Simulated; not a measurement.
# Checking a converged run of CrSb$_{2}$

System: CrSb$_{2}$, a measured crystal structure (space group Pnnm); the cell holds 6 atoms. Source: COD entry 9012573; the sample's temperature and pressure aren't taken into account, and it need not be the stable phase.

Level of theory: DFT, PBE, PAW, plane waves, scalar-relativistic (development build ahead of 0.2.0).

```yaml
crystal:
  lattice:
    - [6.0275, 0.0, 0.0]
    - [0.0, 6.8738, 0.0]
    - [0.0, 0.0, 3.2715]
  atoms:
    - { symbol: Cr, position: [0.0, 0.0, 0.0] }
    - { symbol: Cr, position: [0.5, 0.5, 0.5], spin: 3.0 }
    - { symbol: Sb, position: [0.1764, 0.3638, 0.0] }
    - { symbol: Sb, position: [0.8236, 0.6362, 0.0] }
    - { symbol: Sb, position: [0.6764, 0.1362, 0.5] }
    - { symbol: Sb, position: [0.3236, 0.8638, 0.5] }
magnetization:
  spin_polarized: true
hamiltonian:
  xc: pbe
  pseudopotentials: { kind: paw }
basis:
  ecutwfc: 420
kpoints:
  mp_grid: { grid: [5, 4, 8] }
scf:
  occupations: { method: fermi_dirac, width: 0.05 }
  lower_state_search: "off"
output:
  forces: true
  stress: true
```

Wall time and machine: 28 s on 2 threads of x86-64 server CPU, with other jobs on the host, peak memory 0.88 GiB.

The end of the output:

```
SCF converged after 28 iterations
Magnetization: 4.2958 μB (46.1479 up, 41.8521 down)
Absolute magnetization: 5.3463 μB (∫|ρ↑−ρ↓|, with the PAW one-centre terms)
Spin contamination: 0.2175 ħ² per cell (⟨S²⟩ above its minimum at these occupations)
Per-site moments (μB) at R_I (Å): [(2.1714, 1.1188), (2.1715, 1.1188), (-0.0683, 1.1188), (-0.0683, 1.1188), (-0.0683, 1.1188), (-0.0683, 1.1188)]
Free energy (F): -32692.766486 eV
Harris-Foulkes:  -32692.766486 eV  (|F-HF|=6.08e-9)
Internal energy: -32692.731479 eV  (E = F + TS)
E sigma→0 (E₀):  -32692.748982 eV
Entropy (-TS):   -0.035007 eV (-5.834 meV/atom)
Fermi energy:    12.337977 eV
--- Forces (eV/Å), atoms counted from 1 ---
  atom   1  Cr     0.00000000     0.00000000     0.00000000
  atom   2  Cr     0.00000000     0.00000000     0.00000000
  atom   3  Sb     0.41299073    -0.20398825     0.00000000
  atom   4  Sb    -0.41299073     0.20398825     0.00000000
  atom   5  Sb     0.41302669     0.20401371     0.00000000
  atom   6  Sb    -0.41302669    -0.20401371     0.00000000
--- Stress (GPa, compression-positive) ---
        0.690635       0.000022       0.000000
        0.000013       0.696687       0.000000
        0.000000       0.000000      -0.117438
  P = ⅓ Tr σ = 0.4233 GPa (4.233 kbar)
```

Site moments are taken inside atomic spheres and don't add up to the total.

Has the SCF ended in the lowest solution? If not, by how much is it too high?

No. A state 1.1 meV/atom (0.007 eV per cell) lower exists in this cell: ferromagnetic, site moments Cr1 2.75, Cr2 2.75 μB, total 5.55 μB per cell, no gap on the k-mesh. It was reached from: parallel moments, default search for lower states [Cr1 3.00, Cr2 3.00 μB]; spin on, no moments given (the program may seed its own), plain SCF. The wrong state matters: the pressure is 2.9 GPa there against 0.4 GPa here, and forces differ by up to 0.24 eV/Å (largest force 0.27 there, 0.46 eV/Å here). States within about 5 meV/atom are too close for this mesh, smearing and search to settle their order. Orders that need a larger cell or non-collinear spins weren't tried.
